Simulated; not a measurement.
**Structures of MnAl: which is lowest?**

Plane-wave DFT with scalar-relativistic PAW potentials, cutoff 420 eV, Γ-centred meshes chosen by cell and gap, Gaussian smearing with energies taken to zero width. Every cell was relaxed (cell and atoms) in a run of its own, within the symmetry of its start. Functional: PBE.

Relaxed structures (starts from databases or built by putting these elements on another compound's sites):
A. Pm-3m, 2 atoms in the computed cell, a = 2.944 Å; sites (symmetry × multiplicity) Mn m-3m × 1, Al m-3m × 1; start: database
B. P4/mmm, 2 atoms in the computed cell, a = 2.752 Å, c = 3.489 Å; sites (symmetry × multiplicity) Mn 4/mmm × 1, Al 4/mmm × 1; start: database

Problem. Rank them by energy. Could pressure change the order?

Solution.
| structure | group | E − E(lowest) (meV/atom) | V (Å³/atom) | gap on mesh (eV) |
| --- | --- | --- | --- | --- |
| B | P4/mmm | 0.0 | 13.21 | 0.00 |
| A | Pm-3m | 43 | 12.76 | 0.00 |

B is lowest, 43 meV/atom under A. A is denser by 0.45 Å³/atom, so pressure favours it: ΔE/ΔV, with ΔE in eV and 1 eV/Å³ = 160.2 GPa, gives about 15 GPa for equal enthalpy if both cells were rigid; at such pressures compression changes ΔV much, so this is a scale only. Other structures may lie lower than all of these, and vibrations aren't counted.

Only parallel moments were tried here. Magnetic cells started from one order each; another order can shift an energy by tens of meV per atom.

Cost: of two timed runs behind this (PBE cell relaxation; inputs of 2 atoms), the shorter took 12 s of wall time and the longer 2.3 min, on one thread of Intel Xeon 6975P-C (Granite Rapids), where recorded. Some hosts were shared with other jobs. The program was a development build.
